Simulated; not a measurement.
NbRu: do energies and stresses tell the same story?

All numbers below come from an electronic-structure code, DFT PBEsol, scalar-relativistic, plane waves, PAW.

Settings: cutoff 420 eV, Γ-centred mesh 14×14×12 on the computed 2-atom cell, Gaussian smearing of 0.10 eV; no spin polarisation.

Relaxed cell: P4/mmm, a = 3.025 Å, b = 3.025 Å, c = 3.382 Å, α = 90.00°, β = 90.00°, γ = 90.00°, 2 atoms in the primitive cell. Whether it is the stable form of this composition wasn't checked.

Energies at zero smearing and pressures from the stress tensor, at volumes with shape and atoms relaxed:
```json
{"V (Å³/atom)": "14.551", "E − E(first) (meV/atom)": "0.00", "P (GPa)": "18.00"}
{"V (Å³/atom)": "15.015", "E − E(first) (meV/atom)": "-37.79", "P (GPa)": "8.30"}
{"V (Å³/atom)": "15.479", "E − E(first) (meV/atom)": "-49.49", "P (GPa)": "-0.01"}
{"V (Å³/atom)": "15.944", "E − E(first) (meV/atom)": "-38.90", "P (GPa)": "-7.10"}
{"V (Å³/atom)": "16.408", "E − E(first) (meV/atom)": "-9.30", "P (GPa)": "-13.15"}
```

Task: Check P = −dE/dV between neighbouring volumes, and get the bulk modulus from the pressures alone.

Result: With 1 eV/Å³ = 160.2 GPa:
```tsv
middle V (Å³/atom)	−ΔE/ΔV (GPa)	mean P (GPa)
14.783	13.037	13.147
15.247	4.037	4.145
15.712	-3.652	-3.553
16.176	-10.214	-10.123
```

The two differ by 0.11 GPa at most. The mean of two end pressures misses the average over a step by about ΔV² P″/12, up to 0.12 GPa here; with that taken off 0.01 GPa remains. Around V = 15.479 Å³/atom, the two neighbours give B = −V ΔP/ΔV = 15.479 × 15.40 / 0.929 = 256.6 GPa, against B0 = 255.6 GPa from the Birch–Murnaghan fit of the energies.

Wall-clock times with 2 atoms in the input, where recorded: PBEsol fixed-volume relaxation (7 runs), 18 to 24 s each on one thread of Arm Neoverse V1; PBEsol single point, 35 s on one thread of Arm Neoverse V1; PBEsol cell relaxation, 37 s on one thread of Arm Neoverse V2. This isn't a like-for-like benchmark. The hosts were shared, so the times are rough. The program was a development build.
